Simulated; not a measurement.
The system is InBi.

```
Bi In
1.0
     4.95890    0.00000    0.00000
     0.00000    4.95890    0.00000
     0.00000    0.00000    4.83960
Bi In
2 2
Direct
  0.50000 0.00000 0.60820
  0.00000 0.50000 0.39180
  0.50000 0.50000 0.00000
  0.00000 0.00000 0.00000
```

Base run:

```yaml
Program: an electronic-structure code
Functional: r2SCAN
Potentials_or_basis: built-in PAW
Cutoff: "500 eV (not typed: the program's choice for these potentials)"
k_mesh: 6 × 6 × 6
Occupations: fermi-dirac, width 0.05 eV
Spin: no spin polarisation
```

Its results: band gap on the k mesh none (metal or under the smearing width); pressure 0.8 GPa; largest force 0.253 eV/Å.

Q: After a change of settings the same cell gave: band gap on the k mesh none (metal or under the smearing width); pressure 3.1 GPa; largest force 0.170 eV/Å. Which change was it?
A. functional from r2SCAN to HSE06; cutoff from 500 eV (not typed: the program's choice for these potentials) to 420 eV (not typed: the program's choice for these potentials); k mesh from 6 × 6 × 6 to 3 × 3 × 3
B. functional from r2SCAN to revPBE; cutoff from 500 eV (not typed: the program's choice for these potentials) to 420 eV (not typed: the program's choice for these potentials)
C. functional from r2SCAN to BLYP; cutoff from 500 eV (not typed: the program's choice for these potentials) to 420 eV (not typed: the program's choice for these potentials)

A: B.

Caveats: spin-orbit coupling is left out, which moves the levels of the heavy elements; the PAW data sets come from PBE, with cores solved anew for the run's functional, which leaves a small shift of forces and pressure.

Runs at the PBE level aren't shown here.

Time and hardware: 6 timed runs behind this (inputs of 4 atoms) took 3.8 s to 1.9 min of wall time each (median 6.2 s), on 2 threads of AMD EPYC 9R45 (Zen 5). For example: BLYP band structure, 4 s; revPBE band structure, 5.2 s; r2SCAN band structure, 7.3 s; HSE06 band structure, 1.9 min. Launch command: `dft run input.yaml --threads 2 --pin off --max-ram 5632MiB --backend cpu --events-out ev --progress --plain --runs-dir out`. This isn't a like-for-like benchmark. The hosts were shared, so the times are rough. The program was a development build.
